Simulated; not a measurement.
# YSe (Fm-3m): electronic heat capacity and spin susceptibility from the density of states

Theory: DFT PBEsol, scalar-relativistic, plane waves, PAW.

Settings: cutoff 420 eV, Γ-centred mesh 12×12×12 on the computed 2-atom cell, Gaussian smearing of 0.10 eV; no spin polarisation.

Relaxed cell: Fm-3m, a = 5.689 Å, b = 5.689 Å, c = 5.689 Å, α = 90.00°, β = 90.00°, γ = 90.00°, 2 atoms in the primitive cell. Whether it is the stable form of this composition wasn't checked.

The density of states at the Fermi level is 1.005 states/eV in the cell of 2 atoms (1 formula unit; both spins, tetrahedra on a 18×18×18 mesh).

What Sommerfeld coefficient and Pauli susceptibility does this give?

Per formula unit N(E_F) = 1.005 states/eV. γ = (π²/3) k_B² N(E_F) N_A = 2.357 mJ/(mol K²) per state/eV, so γ = 2.4 mJ/(mol K²), a mole of formula units. χ_P = μ_B² N(E_F) N_A = 3.23×10⁻⁵ emu/mol per state/eV gives 3.2×10⁻⁵ emu/mol. This is the bare band result: a measured γ of the same phase is as a rule larger by a factor 1 + λ from phonons and spin fluctuations, the spin part of χ is larger by the Stoner factor, and a measured χ also holds orbital and core terms. N(E_F) at one energy is sensitive to the mesh where the density of states has sharp peaks.

Spin polarisation was left out, and a magnetic state may lie lower.

Cost: 1 run of about 0.37 core-minutes, on Arm Neoverse V1 (shared hosts).